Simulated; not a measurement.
## Gradients and hyperfine constants around a point defect in BiCl3 with a Cl vacancy

Defect: a Cl vacancy, neutral cell, 31 atoms; a supercell of BiCl3 (space group Pna2_1) built from a structure deposited in the COD, with all atoms left at the host's positions.

```xyz
31
Lattice="0.0000 6.2800 9.1600 7.6700 0.0000 9.1600 7.6700 6.2800 0.0000" Properties=species:S:1:pos:R:3 pbc="T T T"
Bi    7.3126    6.1368    2.2900
Bi    7.3126    6.1368   11.4500
Bi    3.4776    3.2832    2.2900
Bi   11.1476    9.5632   11.4500
Bi    4.1924    2.9968    6.8700
Bi   11.8624    9.2768   16.0300
Bi    8.0274    6.4232    6.8700
Bi    8.0274    6.4232   16.0300
Cl    8.1026    2.1911   11.4656
Cl    8.1026    8.4711   11.4656
Cl    4.2676    7.2289   11.4656
Cl   11.9376    7.2289   11.4656
Cl    3.4024    5.3311    6.8856
Cl   11.0724    5.3311    6.8856
Cl    7.2374    4.0889    6.8856
Cl    7.2374   10.3689    6.8856
Cl    9.0099    5.3669    9.7545
Cl    9.0099   11.6469    9.7545
Cl    5.1749    4.0531    0.5945
Cl    5.1749    4.0531    9.7545
Cl    2.4951    2.2269    5.1745
Cl   10.1651    8.5069   14.3345
Cl    6.3301    7.1931   14.3345
Cl    6.3301    7.1931    5.1745
Cl    9.0245    5.3663    3.9828
Cl    5.1895    4.0537    3.9828
Cl   12.8595   10.3337   13.1428
Cl   10.1505    8.5063    8.5628
Cl   10.1505    8.5063   17.7228
Cl    6.3155    0.9137    8.5628
Cl    6.3155    7.1937    8.5628
```

Atom numbers follow the list; atoms alike are taken as one site, whose name carries the number of the first.

The vacancy sits at fractional position (0.5564, 0.8784, 0.2982).

Computed with an electronic-structure code: DFT, PBE, plane waves and PAW, scalar-relativistic, collinear spin, 420 eV cutoff, Γ-centred 2×2×2 k-points, Fermi–Dirac smearing 0.01 eV. Start moments as typed (μB): 0 0.5 0 0 0 0 0 0 0 0 0 0 0 0 0 0 0 0 0 0 0 0 0 0 0 0 0 0 0 0 0 by atom.

Conventions: |V_zz| ≥ |V_yy| ≥ |V_xx|, η = (V_xx − V_yy)/V_zz, C_Q = eQV_zz/h.

Moments used: Q(209Bi) = -516.0 mb; Q(35Cl) = -81.12 mb.

A_iso = (2μ₀/3) g_e μB g_N μN ρ_s(0)/(2S h), the Fermi-contact part, from the all-electron spin density at the nucleus; none is given for heavy atoms that carry spin.

The last gradient column comes from a run on the pure host: its own cell of 16 atoms at the same lattice, PBE, 4×5×3 k-points, atoms as given. Small differences can come from the two k-meshes. The host run has forces up to 0.7 eV/Å, so its positions are off equilibrium and its gradients hang on them.

Task: What gradients do the nuclei at and around the defect feel?

Result: The cell carries 1 unpaired electron (S = 1/2).

```csv
site,atoms alike,distance (Å),V_zz (10²¹ V/m²),η,C_Q (MHz),V_zz (η) in the pure host,m (μB),A_iso (MHz)
Bi2,1,2.53,-100.3,0.23,1252,-25.4 (0.62),0.18,–
Bi8,1,3.23,-24.9,0.52,311,-25.4 (0.62),0.00,9.2 (209Bi)
Cl17,1,3.39,13.36,0.71,-26.2,14.87 (0.56),0.01,4.7 (35Cl)
Bi3,1,3.42,-27.7,0.74,346,-25.4 (0.62),0.01,-27.6 (209Bi)
Cl23,1,3.47,15.13,0.59,-29.7,14.87 (0.56),0.01,10.4 (35Cl)
Cl21,1,3.55,14.46,0.54,-28.4,14.87 (0.56),0.00,0.7 (35Cl)
Bi7,1,6.05,-24.3,0.66,303,-25.4 (0.62),0.00,18.2 (209Bi)
Cl14,1,6.33,18.31,0.23,-35.9,18.38 (0.23),0.00,1.6 (35Cl)
```

The nearest sites are listed, then the nearest (where missing) and the farthest of each element: 8 of 31 sites, with |V_zz| up to 25.3 on the others.

Against the pure host, among the host's own atoms, the gradient tensor moves most on Bi2 at 2.53 Å, by 107.1 along its most changed direction (V_zz from -25.4 to -100.3, now along another axis); on Cl14, the farthest listed (6.33 Å), it moves by 0.20. On Bi2 the largest value lies along another axis than in the host, so the two V_zz can't be compared directly.

Forces reach 0.7 eV/Å even beyond 5.5 Å from the defect, so the host's positions may themselves be off equilibrium. The defect repeats with the cell of 31 atoms, so it feels its images. Bi7 and Cl14 lie about as near to a second image as to the first, so V_zz and η there (zeros too) aren't those beside a lone defect. Spin–orbit coupling is left out, which by the program's warning shifts gradients at and beside heavy atoms such as Bi by some per cent, and by up to a factor of two. The neighbours have not yet relaxed around the defect (largest force 0.75 eV/Å), and relaxing can change the values around it severalfold. Semilocal functionals spread defect spins too far and underestimate core polarisation.

Of two timed runs behind this (inputs of 16 to 31 atoms), the shorter needed 47 s of wall time and the longer 1.7 min, on 4 threads of Arm Neoverse N1 or Arm Neoverse V1. Launch command: `dft run input.yaml --threads 4 --pin off --max-ram 8192MiB --backend cpu --events-out ev --progress --plain --runs-dir out`. The machines were shared, so the times are rough. The program was a development build.
